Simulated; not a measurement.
The system is HfPbO3.

```
CELL_PARAMETERS angstrom
4.15548 0.00000 0.00000
0.00000 4.15548 0.00000
0.00000 0.00000 4.15548
ATOMIC_POSITIONS crystal
Pb 0.00000 0.00000 0.00000
Hf 0.50000 0.50000 0.50000
O 0.50000 0.50000 0.00000
O 0.50000 0.00000 0.50000
O 0.00000 0.50000 0.50000
```

The cell comes from a database or a generator and needn't be the stable form of this composition.

A run of the program on this cell left the log below. Logs are shortened: lines on timing, memory, paths and dates and some standing lists are left out, and cuts for length are marked.

```text
Warning: RAYON_NUM_THREADS=2 ignored (pool sized by the plan → 2); use --threads N
Pb: projections on atomic orbitals take those of the free atom [Xe 4f14] 5d10 6s2 6p2, of charge +0.00 (hamiltonian.pseudopotentials.projection_atoms); the dataset's partial waves leave at most 2.1e-5 of an orbital's norm unspanned inside its sphere
Hf: projections on atomic orbitals take those of the free atom [Kr 4d10] 4f14 5s2 5p6 5d2 6s2, of charge +0.00 (hamiltonian.pseudopotentials.projection_atoms); the dataset's partial waves leave at most 4.9e-5 of an orbital's norm unspanned inside its sphere
O: projections on atomic orbitals take those of the free atom [He] 2s2 2p4, of charge +0.00 (hamiltonian.pseudopotentials.projection_atoms); the dataset's partial waves leave at most 1.9e-8 of an orbital's norm unspanned inside its sphere
scf.n_extra_bands = 12 over 29 filled bands (N_el = 58.0): the run solves 41 bands
Engine: dft, aarch64-unknown-linux-gnu
Pseudopotentials: kind: paw
Pseudopotential: Pb, paw, valence charge 14, recommended cutoff 420 eV (normal), Pb.paw
Pseudopotential: Hf, paw, valence charge 26, recommended cutoff 420 eV (normal), Hf.paw
Pseudopotential: O, paw, valence charge 6, recommended cutoff 420 eV (normal), O.paw
Functional definition: PBEsol
  exchange = pbesol_x
  correlation = pbesol_c
Crystal: 5 atoms, lattice volume = 71.757 Å³
Basis set: ecut = 420 eV, 1365 PW (Γ), exchange–correlation on 60×60×60 points (8 copies of the dense FFT grid, shifted against one another)
Bands: 41, of which v1, the nominal top of the filled ones, is band 29 counted from 1 (28 counted from 0)
Symmetry: 48 space group operations
Space group: Pm-3m (ITA 221), of the structure as read, at distance tolerance 4.2e-5 Å
k-points: 20 of 343
Non-local potential: Pb, projectors of the file, l = 0: 2, l = 1: 2, l = 2: 2, l = 3: 2
Non-local potential: Hf, projectors of the file, l = 0: 3, l = 1: 2, l = 2: 2, l = 3: 3
[... 34 lines left out ...]
  E_nonlocal   = -739.319679
  E_hartree    = 3675.061232
  E_xc         = -735.207574
  E_vxc        = -678.689066  (∫ρ·V_xc dr)
  E_hubbard    = 4.728522  (on-site DFT+U / exact-exchange correction)
  E_vhub       = 3.413799  (the Hubbard potential's part of the band-sum identity)
  E_paw        = -17516.255014  (= ΣΔE_a)
  E_vpaw       = 984.379184  (= ΣTr[D̂ρ^β])
  E_aug_tail   = 0.007568  (compensation charges beyond the density's cutoff)
  E_ewald      = -6711.379639
  E_core_change = 1.419072  (= ΣΔE_core)
  E_smearing   = -0.000000  (= −TS)
  E_closure    = 0.000000  (closes the sum)
  Σ components = -29035.418372   (vs F -29035.418372, Δ=0.00e0)
--- Forces (eV/Å), atoms counted from 1 ---
  atom   1  Pb    -0.00000000     0.00000000     0.00000000
  atom   2  Hf     0.00000000     0.00000000    -0.00000000
  atom   3  O     -0.00000000    -0.00000000     0.00000000
  atom   4  O     -0.00000000    -0.00000000     0.00000000
  atom   5  O      0.00000000    -0.00000000    -0.00000000
  max |Σ_I F_I| component: 1.13e-28 eV/Å
--- Stress (GPa, compression-positive) ---
       -0.584516      -0.000000      -0.000000
        0.000000      -0.584516       0.000000
        0.000000       0.000000      -0.584516
  P = ⅓ Tr σ = -0.5845 GPa (-5.845 kbar)
--- Band table (eV; the first three rows and the last of 20) ---
  k-point 0: bands = ["-49.5773", "-18.3182", "-18.3182", "-18.3182", "-5.7359", "-4.8247", "-4.8247", "-4.3811", "-4.3811", "-4.3811", "-4.1454", "-4.1454", "0.5610", "0.5610", "0.5610", "0.5854", "0.5903", "0.5903", "0.5903", "5.0214", "8.5000", "8.5000", "8.5000", "10.3503", "10.3503", "10.3503", "10.8130", "10.8130", "10.8130", "16.8303", "16.8303", "16.8303", "17.6784", "17.6784", "17.6784", "20.0223", "20.0223", "20.6458", "20.6458", "21.0780", "27.6036"]
  k-point 1: bands = ["-49.5770", "-18.3395", "-18.3175", "-18.3175", "-5.6441", "-4.7940", "-4.7820", "-4.3855", "-4.3855", "-4.3811", "-4.1795", "-4.1279", "0.5619", "0.5619", "0.5751", "0.5854", "0.5902", "0.5918", "0.5918", "4.8401", "8.5744", "8.5744", "8.5746", "10.2466", "10.2466", "10.3003", "10.4068", "10.7762", "10.7762", "16.6393", "16.8398", "16.9836", "16.9836", "17.7271", "17.7271", "20.0636", "20.6482", "20.8710", "21.0633", "22.1549", "26.8235"]
  k-point 2: bands = ["-49.5755", "-18.3885", "-18.3159", "-18.3159", "-5.4366", "-4.7079", "-4.6863", "-4.3954", "-4.3954", "-4.3813", "-4.2731", "-4.0799", "0.5636", "0.5636", "0.5854", "0.5899", "0.5953", "0.5953", "0.6129", "4.5021", "8.0495", "8.7765", "8.7765", "9.9331", "9.9331", "10.1924", "10.4336", "10.7717", "10.7717", "15.0384", "16.8614", "16.8657", "16.8657", "18.3574", "18.3574", "20.1219", "21.2173", "21.4794", "22.2003", "24.5530", "25.7511"]
  k-point 19: bands = ["-49.5759", "-18.4206", "-18.4198", "-18.4198", "-4.7648", "-4.7328", "-4.7328", "-4.3543", "-4.3543", "-3.8514", "-3.8163", "-3.8163", "0.5810", "0.6040", "0.6040", "0.6041", "0.6833", "0.6873", "0.6873", "5.0339", "6.7654", "7.2375", "7.2375", "7.6467", "7.7276", "7.7276", "11.2311", "11.2311", "11.2589", "16.3871", "16.8258", "16.8258", "19.8256", "19.8787", "19.8787", "21.8467", "21.8467", "22.1776", "24.8520", "24.9242", "24.9242"]
Occupation matrices written to <dir>
```

Q: What input gives this log?

A: Projected density of states with PBEsol+U, no spin polarisation. The files as run (others can give the same):

input.yaml
```yaml
crystal:
  lattice:
    - [4.155481, 0.0, 0.0]
    - [0.0, 4.155481, 0.0]
    - [0.0, 0.0, 4.155481]
  atoms:
    - { symbol: Pb, position: [0.0, 0.0, 0.0] }
    - { symbol: Hf, position: [0.5, 0.5, 0.5] }
    - { symbol: O, position: [0.5, 0.5, 0.0] }
    - { symbol: O, position: [0.5, 0.0, 0.5] }
    - { symbol: O, position: [0.0, 0.5, 0.5] }
hamiltonian:
  xc: pbesol
  pseudopotentials: { kind: paw }
  hubbard: { sites: [{ species: Hf, l: d, u_eff: 6.0 }] }
kpoints:
  mp_grid: { grid: [7, 7, 7] }
scf:
  occupations: { method: fermi_dirac, width: 0.05 }
  n_extra_bands: 12
output:
  forces: true
  stress: true
  eigenvalues: true
  dos: { projected: true, de: 0.05, nscf_kmesh: { grid: [11, 11, 11] } }
  write_density: true
  write_potential: true
  elf: true
  volumetric_format: npy
```

Potentials or basis: built-in PAW.
Launch:
```sh
$ dft run input.yaml --threads 2 --pin off --max-ram 5632MiB --backend cpu --events-out ev --progress --plain --runs-dir out
```

Caveat: odd divisions of the mesh miss points on the zone boundary, where band edges often lie, so the gap on the mesh can be too wide; the pressure holds a Pulay correction of +0.6 GPa for the finite cutoff; spin-orbit coupling is left out, which as a rule narrows the gap of such compounds by several tenths of an eV; the PAW data sets come from PBE, with cores solved anew for the run's functional, which leaves a small shift of forces and pressure.

Run time: the run behind this (5 atoms in its input) took 7.6 s of wall time on 2 threads of Arm Neoverse V2, with a peak memory of 0.47 GiB. The host was shared with other jobs. The program was a development build.
